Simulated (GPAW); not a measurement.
# TiS2 (P-3m1) in GPAW: a series of runs

The runs below take TiS2 through band structure, with RPBE, revPBE.

Program: GPAW 26.7.0. These are calculated values, not measurements. Logs are shortened: lines on timing, memory, paths and dates and some standing lists are left out, and cuts for length are marked. The log counts tension as positive stress, the text compression.

### 1 The structure

Symmetry: P-3m1, No. 164, trigonal system. Conventional cell: a = 3.412 Å, b = 3.412 Å, c = 5.695 Å, α = 90.00°, β = 90.00°, γ = 120.00°. Ti (site symmetry -3m) is surrounded by 6 S at 2.43 Å. S (site symmetry 3m) has 3 Ti at 2.43 Å as nearest neighbours.

### 2 Band structure, RPBE

run.py reads:

```python
from ase.dft.bandgap import bandgap
from ase.io import read, write
from ase.units import GPa
from gpaw import GPAW, PW

atoms = read('POSCAR')

calc = GPAW(mode=PW(600),
            xc='RPBE',
            kpts={'size': (9, 9, 5), 'gamma': True},
            occupations={'name': 'fermi-dirac', 'width': 0.05},
            nbands=24,
            convergence={'density': 1e-05, 'energy': 1e-05},
            maxiter=150,
            txt='gpaw.txt')
atoms.calc = calc
energy = atoms.get_potential_energy()
forces = atoms.get_forces()
stress = atoms.get_stress()
calc.write('gs.gpw')
write('result.traj', atoms)
print(f'Energy: {energy:.6f} eV')
print('Forces (eV/A):')
print(forces.round(4))
print('Stress (GPa):', (stress / GPa).round(3))
print('Fermi level:', round(calc.get_fermi_level(), 4), 'eV')
print(f'Gap: {bandgap(calc)[0]:.4f} eV, direct: {bandgap(calc, direct=True)[0]:.4f} eV')

path = atoms.cell.bandpath('GMKGALHA,LM,KH', npoints=60, eps=1e-4)
bs_calc = calc.fixed_density(kpts=path, symmetry='off', nbands=37,
                             convergence={'bands': 'CBM+6.0', 'eigenstates': 1e-6}, txt='bands.txt')
bs = bs_calc.band_structure()
bs.write('bs.json')
print(f'Gap on the path: {bandgap(bs_calc)[0]:.4f} eV')
```

POSCAR reads:

```
TiS2
1.0
    3.4120000000      0.0000000000      0.0000000000
   -1.7060000000      2.9548786777      0.0000000000
    0.0000000000      0.0000000000      5.6950000000
Ti S
1 2
Direct
    0.0000000000      0.0000000000      0.0000000000
    0.6666666667      0.3333333333      0.7500000000
    0.3333333333      0.6666666667      0.2500000000
```

Potentials or basis: the program's PAW data sets (release 1.2.1) made for this functional, pw.

Run with:

```
$ OMP_NUM_THREADS=1 python run.py
```

gpaw.txt:

```text
__  _  _
 | _ |_)|_||  |
 |__||  | ||/\| - 26.7.0

Input parameters:
  mode=PW(ecut=600.0),
  convergence={'density': 1e-05, 'energy': 1e-05},
  kpts=MonkhorstPack(size=(9, 9, 5), gamma=True),
  maxiter=150,
  nbands=24,
  occupations=Occupations(name='fermi-dirac', width=0.05),
  xc=XC(name='RPBE')

Diagonalizing LCAO Hamiltonian
Converting LCAO to pw mode

            S

         S

       Ti

Atoms  # Å, Bohr magnetons
|   | symbol |         x |        y |        z |    initial magnetic moments |
|---|--------|-----------|----------|----------|-----------------------------|
| 0 |     Ti |  0.000000 | 0.000000 | 0.000000 | ( 0.0000,  0.0000,  0.0000) |
| 1 |      S |  1.706000 | 0.984960 | 4.271250 | ( 0.0000,  0.0000,  0.0000) |
| 2 |      S | -0.000000 | 1.969919 | 1.423750 | ( 0.0000,  0.0000,  0.0000) |

Unit cell  # Å
| periodic |         x |        y |        z |  lengths |     angles |
|----------|-----------|----------|----------|----------|------------|
|      yes |  3.412000 | 0.000000 | 0.000000 | 3.412000 |  90.000000 |
|      yes | -1.706000 | 2.954879 | 0.000000 | 3.412000 |  90.000000 |
|      yes |  0.000000 | 0.000000 | 5.695000 | 5.695000 | 120.000000 |

Number of symmetries: 12
Symmetry operations  # r_c * U_cc + t_c -> r_c
|    | kind |            matrix            |
|----|------|------------------------------|
|  0 |  σ   |  1, 1, 0,  0,-1, 0,  0, 0, 1 |
|  1 |  S6  |  1, 1, 0, -1, 0, 0,  0, 0,-1 |
|  2 |  E   |  1, 0, 0,  0, 1, 0,  0, 0, 1 |
|  3 |  C2  |  1, 0, 0, -1,-1, 0,  0, 0,-1 |
|  4 |  C2  |  0, 1, 0,  1, 0, 0,  0, 0,-1 |
|  5 |  C3  |  0, 1, 0, -1,-1, 0,  0, 0, 1 |
|  6 |  S6  |  0,-1, 0,  1, 1, 0,  0, 0,-1 |
|  7 |  σ   |  0,-1, 0, -1, 0, 0,  0, 0, 1 |
|  8 |  σ   | -1, 0, 0,  1, 1, 0,  0, 0, 1 |
|  9 |  i   | -1, 0, 0,  0,-1, 0,  0, 0,-1 |
| 10 |  C3  | -1,-1, 0,  1, 0, 0,  0, 0, 1 |
| 11 |  C2  | -1,-1, 0,  0, 1, 0,  0, 0,-1 |

BZ-sampling:
  Number of BZ points: 405
  Number of IBZ points: 50

  Monkhorst-Pack size: [9, 9, 5]
  Monkhorst-Pack shift: [0, 0, 0]

K-points  # in reciprocal-cell coordinates
|     |                                coordinates |     weight |
|-----|--------------------------------------------|------------|
|   0 | (  0.00000000,   0.00000000,   0.00000000) | 0.00246914 |
|   1 | (  0.00000000,   0.00000000,   0.20000000) | 0.00493827 |
|   2 | (  0.00000000,   0.00000000,   0.40000000) | 0.00493827 |
|   3 | (  0.11111111,   0.00000000,  -0.40000000) | 0.01481481 |
|   4 | (  0.11111111,   0.00000000,  -0.20000000) | 0.01481481 |
|   5 | (  0.11111111,   0.00000000,   0.00000000) | 0.01481481 |
|   6 | (  0.11111111,   0.00000000,   0.20000000) | 0.01481481 |
|   7 | (  0.11111111,   0.00000000,   0.40000000) | 0.01481481 |
|   8 | (  0.22222222,  -0.11111111,   0.00000000) | 0.01481481 |
|   9 | (  0.22222222,  -0.11111111,   0.20000000) | 0.02962963 |
| ... |                                            |            |
|  49 | (  0.44444444,   0.44444444,   0.40000000) | 0.02962963 |

Plane wave coefficients: 1943
Cutoff: 600.0 eV

Spin-components: 1 (collinear spins)
Bands:           24
Projectors:      16
Spin-degeneracy: 2
Datatype:        complex128

Parallelization:
  kpt:    1
  domain: 1
  band:   1

Density:
  Valence electrons: 24.0
  Components: 1
  Grid points: [20 20 35]
  Charge: 0.0  # |e|

Potential:
  Grid points: [20 20 35]

species:
  Ti:
    name:    Titanium
    Z:       22.0
    valence: 12
    core:    10
    charge:  0.0  # [|e|]
    compensation charges:
      type: gauss
      rc: 0.38  # [Å]
      lmax: 2
    cutoffs:
      filter: 2.23  # [Å]
      core: 1.02  # [Å]
    projectors
    | kind |    occ | energy [eV] | rcut [Å] |
    |------|--------|-------------|----------|
    |   3s |  2.000 |     -62.726 |    1.270 |
    |   4s |  2.000 |      -4.420 |    1.270 |
    |   3p |  6.000 |     -38.898 |    1.058 |
    |   4p |  0.000 |      -1.472 |    1.058 |
    |   3d |  2.000 |      -4.207 |    1.058 |
    |    d |        |      23.004 |    1.058 |

    Using partial waves for Ti as LCAO basis

  S:
    name:    Sulfur
    Z:       16.0
    valence: 6
    core:    10
    charge:  0.0  # [|e|]
    compensation charges:
      type: gauss
      rc: 0.24  # [Å]
      lmax: 2
    cutoffs:
      filter: 1.77  # [Å]
      core: 1.66  # [Å]
    projectors
    | kind |    occ | energy [eV] | rcut [Å] |
    |------|--------|-------------|----------|
    |   3s |  2.000 |     -17.247 |    0.974 |
    |   3p |  4.000 |      -6.991 |    0.979 |
    |    s |        |       9.964 |    0.974 |
    |    p |        |      20.220 |    0.979 |
    |    d |        |       0.000 |    0.900 |

    Using partial waves for S as LCAO basis

Reference energy: -44951.581759  # eV

eigensolver:
  PPCG
  Converge bands: occupied
  niter=2

density mixing:
  MSR1-Mixer
  Pratt-step length: 0.05
  Maximum mixing coefficient: 0.75
  Old densities: 10
  SVD Regularization: 0.005
  Good broyden scale: 1.0
  Trust region scale: 1.0
  Backstep threshold: 4.0
  History deletion threshold: 6.0
  Fourier metric: weight=20.0, sigma=0.015

occupation numbers:
  Fermi-Dirac:
    width: 0.0500  # eV

poisson solver:
  ecut: 4800.0  # eV

xc functional:
  name: RPBE with 2 nearest neighbor stencil

convergence criteria:
- Maximum integral of absolute [dens]ity change: 1e-05 electrons / valence electron
- Maximum [total energy] change in last 3 cyles: 1e-05 eV / valence electron
- Maximum integral of absolute [eigenst]ate change: 4e-08 eV^2 / valence electron
maximum number of iterations: 150

SCF iterations
|iter     | |      energy | eigst |  dens |
|---------|-|-------------|-------|-------|
|iter:   1| |  -18.436774 | +0.10 |       |
|iter:   2| |  -18.160706 | -1.98 | -1.03 |
|iter:   3| |  -17.590300 | -1.50 | -1.10 |
|iter:   4| |  -17.606331 | -2.89 | -1.54 |
|iter:   5| |  -17.624315 | -3.13 | -1.77 |
|iter:   6| |  -17.616179 | -3.49 | -1.99 |
|iter:   7| |  -17.615728 | -4.83 | -2.69 |
|iter:   8| |  -17.615756 | -5.95 | -3.42 |
|iter:   9| |  -17.615753c| -7.32 | -4.05 |
|iter:  10| |  -17.615754c| -8.36c| -4.76 |
|iter:  11| |  -17.615754c| -8.17c| -5.38c|

Converged in 11 steps
Energy contributions relative to reference atoms: (reference = -44951.581759)

Energy contributions:
  Kinetic:          21.422190
  Coulomb:         -23.780398
  Zero:              0.286532
  External:          0.000000
  Xc:              -15.541843
  Entropy:          -0.004471
  Spinorbit:         0.000000
  ----------------------------
  Free energy:     -17.617990
  Extrapolated:    -17.615754

dipole moment: (-5.452464, -9.443945, -18.201514)  # |e|*Ang

Fermi level: 5.967
Eigenvalues  # (at kpt = [0.000, 0.000, 0.000])
| band index |      eig [eV] | occ [0-2] |
|------------|---------------|-----------|
|          0 |       -51.858 |     2.000 |
|        ... |               |           |
|          2 |       -27.974 |     2.000 |
|          3 |       -27.974 |     2.000 |
|          4 |        -7.799 |     2.000 |
|          5 |        -6.132 |     2.000 |
|          6 |         0.661 |     2.000 |
|          7 |         3.183 |     2.000 |
[... 8 lines left out ...]
|         16 |         9.387 |     0.000 |
|         17 |        12.080 |     0.000 |
|        ... |               |           |
|         23 |        18.357 |     0.000 |

No gap
No difference between direct/indirect transitions

Forces  # eV/Ang
|        x |        y |        z |
|----------|----------|----------|
| -0.00000 |  0.00000 |  0.00000 |  # Ti   0
|  0.00000 | -0.00000 |  0.02627 |  # S    1
|  0.00000 |  0.00000 | -0.02627 |  # S    2

Stress tensor  # eV/Ang^3
|         x |         y |         z |
|-----------|-----------|-----------|
| -0.017888 |  0.000000 |  0.000000 |
|  0.000000 | -0.017888 | -0.000000 |
|  0.000000 | -0.000000 | -0.023799 |

# Writing to gs.gpw (mode='')
```

Wall time 70 s (1 thread of Arm Neoverse V1, shared host); peak memory 0.32 GiB.

What came out:

```yaml
Free_energy: -17.6180 eV
Pressure: 3.2 GPa
Largest_force: 0.026 eV/Å
Band_gap_along_the_path: none (metal or under the smearing width)
```

Forces in eV/Å, atoms in the order of the input:
```
Ti   0.000  0.000  0.000
S    0.000  0.000  0.026
S    0.000  0.000 -0.026
```

Levels at the corners of the path, in eV from the Fermi level:
| point | band 8 | band 9 | band 10 | band 11 | band 12 | band 13 | band 14 | band 15 | band 16 | band 17 |
| --- | --- | --- | --- | --- | --- | --- | --- | --- | --- | --- |
| Γ | -2.78 | -2.78 | -0.05 | 0.04 | 0.04 | 0.50 | 0.50 | 0.93 | 3.42 | 3.42 |
| M | -3.72 | -2.90 | -2.64 | -2.64 | -1.61 | 0.23 | 1.52 | 1.93 | 3.68 | 3.79 |
| K | -4.09 | -4.09 | -2.65 | -2.65 | -2.35 | 1.17 | 1.78 | 1.78 | 2.95 | 2.95 |
| Γ | -2.78 | -2.78 | -0.05 | 0.04 | 0.04 | 0.50 | 0.50 | 0.93 | 3.42 | 3.42 |
| A | -2.74 | -2.74 | -2.41 | -0.13 | -0.13 | 0.49 | 0.49 | 1.50 | 3.71 | 3.71 |
| L | -4.46 | -2.82 | -2.81 | -1.28 | -1.28 | -0.03 | 1.52 | 1.90 | 3.33 | 4.21 |
| H | -4.37 | -3.82 | -3.02 | -2.22 | -2.22 | 1.18 | 1.48 | 1.48 | 3.61 | 3.61 |
| A | -2.74 | -2.74 | -2.41 | -0.13 | -0.13 | 0.49 | 0.49 | 1.50 | 3.71 | 3.71 |
| L | -4.46 | -2.82 | -2.81 | -1.28 | -1.28 | -0.03 | 1.52 | 1.90 | 3.33 | 4.21 |
| M | -3.72 | -2.90 | -2.64 | -2.64 | -1.61 | 0.23 | 1.52 | 1.93 | 3.68 | 3.79 |
| K | -4.09 | -4.09 | -2.65 | -2.65 | -2.35 | 1.17 | 1.78 | 1.78 | 2.95 | 2.95 |
| H | -4.37 | -3.82 | -3.02 | -2.22 | -2.22 | 1.18 | 1.48 | 1.48 | 3.61 | 3.61 |

(Part 1 of 2 ends here.)
